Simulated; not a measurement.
Input file:

```yaml
crystal:
  lattice:
    - [6.2530061697, 0.0, 0.0]
    - [-3.1265030849, 5.415262193, 0.0]
    - [0.0, 0.0, 26.5203476976]
  atoms:
    - { symbol: Nb, position: [0.1666666667, 0.3333333333, 0.3016551703] }
    - { symbol: Nb, position: [0.1666666667, 0.8333333333, 0.3016551703] }
    - { symbol: Nb, position: [0.6666666667, 0.3333333333, 0.3016551703] }
    - { symbol: Nb, position: [0.6666666667, 0.8333333333, 0.3016551703] }
    - { symbol: "N", position: [0.3333333333, 0.1666666667, 0.3497838582] }
    - { symbol: "N", position: [0.3333333333, 0.6666666667, 0.3497838582] }
    - { symbol: "N", position: [0.8333333333, 0.1666666667, 0.3497838582] }
    - { symbol: "N", position: [0.8333333333, 0.6666666667, 0.3497838582] }
    - { symbol: Nb, position: [0.5, 0.5, 0.3979125462] }
    - { symbol: Nb, position: [0.5, 0.0, 0.3979125462] }
    - { symbol: Nb, position: [0.0, 0.5, 0.3979125462] }
    - { symbol: Nb, position: [0.0, 0.0, 0.3979125462] }
    - { symbol: "N", position: [0.6547886897, 0.3420122381, 0.4447476081] }
    - { symbol: "N", position: [0.6598978453, 0.8200078219, 0.4448913922] }
    - { symbol: "N", position: [0.1876020984, 0.3420142105, 0.4447625671] }
    - { symbol: "N", position: [0.1684923715, 0.8367812236, 0.4453920876] }
    - { symbol: Nb, position: [0.8512115588, 0.6957688739, 0.5013871746] }
    - { symbol: Nb, position: [0.8405936927, 0.1806182878, 0.4858873817] }
    - { symbol: Nb, position: [0.3460818597, 0.6957472542, 0.5015744412] }
    - { symbol: Nb, position: [0.3496465195, 0.1977814708, 0.5056348591] }
    - { symbol: "N", position: [0.0088959216, 0.5169334626, 0.5297858934] }
    - { symbol: "N", position: [0.0139103026, 0.0153639962, 0.5328455932] }
    - { symbol: "N", position: [0.5106601574, 0.5206054162, 0.5352703914] }
    - { symbol: "N", position: [0.5024211798, 0.0155252996, 0.532959576] }
    - { symbol: H, position: [0.2835414054, 0.396532559, 0.6884745228] }
    - { symbol: Si, position: [0.0188627727, 0.3255732495, 0.6947621736] }
    - { symbol: H, position: [-0.0228080926, 0.5200452131, 0.6719787329] }
    - { symbol: H, position: [-0.1413837246, 0.084745065, 0.6690502513] }
    - { symbol: H, position: [-0.0430365282, 0.3016074518, 0.7495735273] }
basis:
  ecutwfc: 420
kpoints:
  mp_grid: { grid: [4, 4, 1] }
hamiltonian:
  xc: pbe
scf:
  occupations: { method: gaussian, width: 0.1 }
output:
  forces: true
  eigenvalues: true
  write_density: true
  volumetric_format: npy
efield:
  axis: 3
  dipole_correction: true
  ramp_width: 0.04
```

Launched with
```bash
dft run input.yaml --threads 4 --pin off --max-ram 10240MiB --backend cpu --events-out ev --progress --plain --runs-dir out
```

Computed with an electronic-structure code, DFT PBE, scalar-relativistic, plane waves, PAW.

Part of what the program printed, abridged (iterations and final results):

```
SCF iter   1: F=—  HF=-59948.467258 eV  |F-HF|=—  |Δ(HF+E_count)|=         —  Δρ=8.75e-3  dr2=4.74e0  ethr=1.77e-3  p=-0.064 e·Å  D=-1.29e-2 V/Å  ΔV_dip=0.34 eV  dr2_dipole=7.27e-1  V_vac-E_F(+/−)=5.35/5.01 eV  ⟨swp⟩=8.2  Hψ=7111  notcnv=0
efield: sawtooth ramp at fractional position 0.0056 (placed from the atoms, in the widest stretch of the axis that holds none; the zero of the levels goes with the place), width 0.0400; the density the first Hamiltonian is built on has a dipole p = -0.064 e·Å; the dipole correction subtracts the counter field D = -1.29e-2 V/Å, which shifts the + side's vacuum level by +0.34 eV against the − side's; the planar-averaged density in the ramp window peaks in size at 7.4e-5 e/Å³
SCF iter   2: F=—  HF=-59948.533167 eV  |F-HF|=—  |Δ(HF+E_count)|=   6.59e-2  Δρ=1.12e-2  dr2=3.71e0  ethr=1.77e-3  p=-0.164 e·Å  D=-3.30e-2 V/Å  ΔV_dip=0.88 eV  dr2_dipole=1.05e-1  V_vac-E_F(+/−)=5.82/4.94 eV  ⟨swp⟩=2.0  Hψ=2165  notcnv=0  defer=206
SCF iter   3: F=—  HF=-59948.204376 eV  |F-HF|=—  |Δ(HF+E_count)|=   3.29e-1  Δρ=2.44e-3  dr2=1.36e-1  ethr=1.66e-3  p=-0.133 e·Å  D=-2.68e-2 V/Å  ΔV_dip=0.71 eV  dr2_dipole=1.21e-2  V_vac-E_F(+/−)=5.62/4.91 eV  ⟨swp⟩=2.0  Hψ=1718  notcnv=0  defer=206
SCF iter   4: F=—  HF=-59948.203214 eV  |F-HF|=—  |Δ(HF+E_count)|=   1.16e-3  Δρ=1.38e-3  dr2=2.41e-2  ethr=6.07e-5  p=-0.123 e·Å  D=-2.47e-2 V/Å  ΔV_dip=0.66 eV  dr2_dipole=7.22e-4  V_vac-E_F(+/−)=5.55/4.89 eV  ⟨swp⟩=2.0  Hψ=2618  notcnv=0  defer=186
SCF iter   5: F=—  HF=-59948.198896 eV  |F-HF|=—  |Δ(HF+E_count)|=   4.32e-3  Δρ=4.26e-4  dr2=2.78e-3  ethr=1.08e-5  p=-0.127 e·Å  D=-2.55e-2 V/Å  ΔV_dip=0.68 eV  dr2_dipole=3.86e-4  V_vac-E_F(+/−)=5.56/4.88 eV  ⟨swp⟩=2.6  Hψ=2020  notcnv=0  defer=179
SCF iter   6: F=—  HF=-59948.198914 eV  |F-HF|=—  |Δ(HF+E_count)|=   1.86e-5  Δρ=2.20e-4  dr2=6.90e-4  ethr=1.24e-6  p=-0.128 e·Å  D=-2.58e-2 V/Å  ΔV_dip=0.68 eV  dr2_dipole=1.52e-6  V_vac-E_F(+/−)=5.56/4.87 eV  ⟨swp⟩=3.0  Hψ=2211  notcnv=0  defer=179
SCF iter   7: F=—  HF=-59948.198868 eV  |F-HF|=—  |Δ(HF+E_count)|=   4.68e-5  Δρ=6.11e-5  dr2=6.30e-5  ethr=3.08e-7  p=-0.127 e·Å  D=-2.57e-2 V/Å  ΔV_dip=0.68 eV  dr2_dipole=3.25e-6  V_vac-E_F(+/−)=5.55/4.87 eV  ⟨swp⟩=2.3  Hψ=1944  notcnv=0  defer=179
SCF iter   8: F=—  HF=-59948.198241 eV  |F-HF|=—  |Δ(HF+E_count)|=   6.26e-4  Δρ=2.17e-5  dr2=1.37e-5  ethr=2.81e-8  p=-0.128 e·Å  D=-2.57e-2 V/Å  ΔV_dip=0.68 eV  dr2_dipole=2.71e-6  V_vac-E_F(+/−)=5.55/4.87 eV  ⟨swp⟩=2.0  Hψ=1955  notcnv=0  defer=185
SCF iter   9: F=—  HF=-59948.198243 eV  |F-HF|=—  |Δ(HF+E_count)|=   1.79e-6  Δρ=6.61e-6  dr2=1.77e-6  ethr=6.14e-9  p=-0.128 e·Å  D=-2.57e-2 V/Å  ΔV_dip=0.68 eV  dr2_dipole=4.47e-7  V_vac-E_F(+/−)=5.55/4.87 eV  ⟨swp⟩=2.0  Hψ=1859  notcnv=0  defer=187
SCF iter  10: F=-59948.198243 eV  HF=-59948.198243 eV  |F-HF|=5.63e-8  |Δ(HF+E_count)|=   3.79e-7  Δρ=2.23e-6  dr2=6.42e-8  ethr=4.46e-11  p=-0.128 e·Å  D=-2.58e-2 V/Å  ΔV_dip=0.68 eV  dr2_dipole=4.11e-9  V_vac-E_F(+/−)=5.55/4.87 eV  ⟨swp⟩=13.6  Hψ=8304  notcnv=0
SCF 1 converged in 10 iterations: F = -59948.198243 eV  dr2 = 6.42e-8
SCF converged after 10 iterations
Free energy (F): -59948.198243 eV
Harris-Foulkes:  -59948.198243 eV  (|F-HF|=5.63e-8)
Internal energy: -59948.139818 eV  (E = F + TS)
E sigma→0 (E₀):  -59948.169031 eV
Entropy (-TS):   -0.058426 eV (-2.015 meV/atom)
Fermi energy:    2.285487 eV
Dipole field:    D = -0.025794 V/Å  (p = -0.128009 e·Å, saw-weighted, corrected)
Work function:   Φ+ = 5.5536 eV   Φ− = 4.8695 eV
Levels:          The Fermi level and band energies are counted from a zero that moves with the ramp; work functions are not
--- Per-component energies (eV) ---
  E_band       = -3951.562259
  E_kinetic    = 6384.368388
  E_local      = -283542.378422  (includes V_loc(G=0)·N_el)
  E_nonlocal   = 1997.558136
  E_hartree    = 138148.317176
  E_xc         = -2915.779373
  E_vxc        = -3561.256175  (∫ρ·V_xc dr)
  E_paw        = -38912.548953  (= ΣΔE_a)
  E_vpaw       = -1510.527331  (= ΣTr[D̂ρ^β])
  E_aug_tail   = -0.003834  (compensation charges beyond the density's cutoff)
  E_efield     = 0.001651  (sawtooth field / dipole correction)
  E_vefield    = -15.952178  (∫n·V_field dr)
  E_ewald      = 118892.325415
  E_smearing   = -0.058426  (= −TS)
--- Forces (eV/Å), atoms counted from 1 ---
  atom   1  Nb    -0.06491938     0.05807568     1.07096767
  atom   2  Nb     0.00492326     0.15162771     0.56094818
  atom   3  Nb     0.06671285     0.05933184     1.07053222
  atom   4  Nb     0.00111491     0.10021366     1.11725486
  atom   5  N     -0.00029942     0.07492547    -0.92915305
  atom   6  N      0.08160142    -0.07763040    -1.00686325
  atom   7  N     -0.00174273    -0.01228233    -1.46639419
  atom   8  N     -0.07940557    -0.07798416    -1.00661915
  atom   9  Nb    -0.00232184     0.00117530    -0.29335410
  atom  10  Nb     0.85865826     0.29331889     0.32796421
  atom  11  Nb     0.00290656    -0.86589467     0.21288224
  atom  12  Nb    -0.86158538     0.29219653     0.32623868
  atom  13  N     -0.01633949     0.01112788     0.00837275
  atom  14  N      0.00638401    -0.01022383     0.00861440
  atom  15  N      0.00635740     0.01605024     0.00249420
  atom  16  N      0.01074973     0.00460858    -0.00518393
  atom  17  Nb     0.00993534    -0.00098049     0.00978262
  atom  18  Nb     0.00852740    -0.01426323    -0.00067427
  atom  19  Nb    -0.03382073    -0.00931809    -0.00269257
  atom  20  Nb    -0.02125476    -0.03326366    -0.00056590
  atom  21  N      0.01364468     0.00986812    -0.01086160
  atom  22  N      0.00696249     0.02435438     0.00944113
  atom  23  N     -0.00021276     0.00118841    -0.00996657
  atom  24  N      0.00538471     0.00437578     0.01595113
  atom  25  H     -0.00827041    -0.00444819    -0.00161083
  atom  26  Si     0.00034197     0.00338921    -0.01207950
  atom  27  H      0.00339475    -0.00784890     0.00653866
  atom  28  H      0.00184598     0.00717467     0.00411715
  atom  29  H      0.00073006     0.00112521    -0.00601241
--- Band table (eV; the first three rows and the last of 10) ---
  k-point 0: bands = ["-54.2174", "-54.0075", "-53.9435", "-53.9320", "-53.9284", "-53.8792", "-53.8374", "-53.2913", "-53.2685", "-53.2007", "-53.1951", "-53.1829", "-30.6834", "-30.6781", "-30.6764", "-30.5613", "-30.4812", "-30.4768", "-30.4669", "-30.2143", "-30.1295", "-30.0905", "-30.0659", "-30.0542", "-30.0397", "-30.0166", "-30.0050", "-29.9656", "-29.9097", "-29.8912", "-29.8716", "-29.8078", "-29.7973", "-29.5792", "-29.5587", "-29.5516", "-29.4681", "-29.3904", "-29.3876", "-29.3851", "-29.3699", "-29.3537", "-29.2893", "-29.0958", "-29.0944", "-29.0928", "-28.9517", "-28.9508", "-14.5499", "-13.9392", "-13.8964", "-13.8717", "-13.4186", "-13.0612", "-12.9886", "-12.9693", "-12.0 ...
  k-point 1: bands = ["-54.2157", "-53.9994", "-53.9436", "-53.9399", "-53.9253", "-53.8792", "-53.8423", "-53.2917", "-53.2579", "-53.2085", "-53.1951", "-53.1860", "-30.6291", "-30.6087", "-30.5872", "-30.4920", "-30.4412", "-30.4297", "-30.4212", "-30.2250", "-30.1407", "-30.1353", "-30.0967", "-30.0821", "-30.0673", "-30.0384", "-30.0080", "-29.9879", "-29.9648", "-29.9166", "-29.9135", "-29.8776", "-29.8229", "-29.5258", "-29.5156", "-29.4874", "-29.4522", "-29.4109", "-29.3968", "-29.3879", "-29.3708", "-29.3608", "-29.2917", "-29.1470", "-29.1451", "-29.0726", "-29.0452", "-28.9719", "-14.3290", "-13.8275", "-13.7970", "-13.7458", "-13.3902", "-13.1720", "-13.0920", "-13.0319", "-12.0 ...
  k-point 2: bands = ["-54.2140", "-53.9882", "-53.9510", "-53.9435", "-53.9219", "-53.8792", "-53.8476", "-53.2922", "-53.2325", "-53.2323", "-53.1951", "-53.1877", "-30.5717", "-30.5013", "-30.4476", "-30.4242", "-30.4055", "-30.3252", "-30.2998", "-30.2630", "-30.2361", "-30.1694", "-30.1645", "-30.1476", "-30.1390", "-30.0962", "-30.0591", "-30.0221", "-29.9982", "-29.9630", "-29.9123", "-29.8839", "-29.8541", "-29.4882", "-29.4577", "-29.4549", "-29.4172", "-29.3990", "-29.3985", "-29.3725", "-29.3555", "-29.3116", "-29.2663", "-29.2635", "-29.2170", "-29.2017", "-29.0255", "-29.0196", "-13.8918", "-13.8640", "-13.5889", "-13.5670", "-13.4492", "-13.3320", "-13.2432", "-13.1502", "-12.0 ...
  k-point 9: bands = ["-54.2142", "-53.9815", "-53.9675", "-53.9336", "-53.9091", "-53.8985", "-53.8410", "-53.2921", "-53.2374", "-53.2258", "-53.1991", "-53.1854", "-30.5839", "-30.5378", "-30.4518", "-30.4202", "-30.4177", "-30.3383", "-30.2740", "-30.2322", "-30.2043", "-30.1875", "-30.1599", "-30.1442", "-30.1226", "-30.0729", "-30.0307", "-30.0239", "-30.0041", "-29.9759", "-29.9479", "-29.9096", "-29.8474", "-29.4948", "-29.4630", "-29.4500", "-29.4211", "-29.3976", "-29.3819", "-29.3743", "-29.3613", "-29.3063", "-29.2691", "-29.2589", "-29.2149", "-29.2031", "-29.0345", "-29.0131", "-13.9049", "-13.8441", "-13.5867", "-13.5576", "-13.3965", "-13.3781", "-13.1984", "-13.1766", "-12.1 ...
```

Self-consistency was reached.

It took 19 s on 4 threads of Intel(R) Xeon(R) 6975P-C (Granite Rapids), on a shared host, peak memory 2.8 GiB.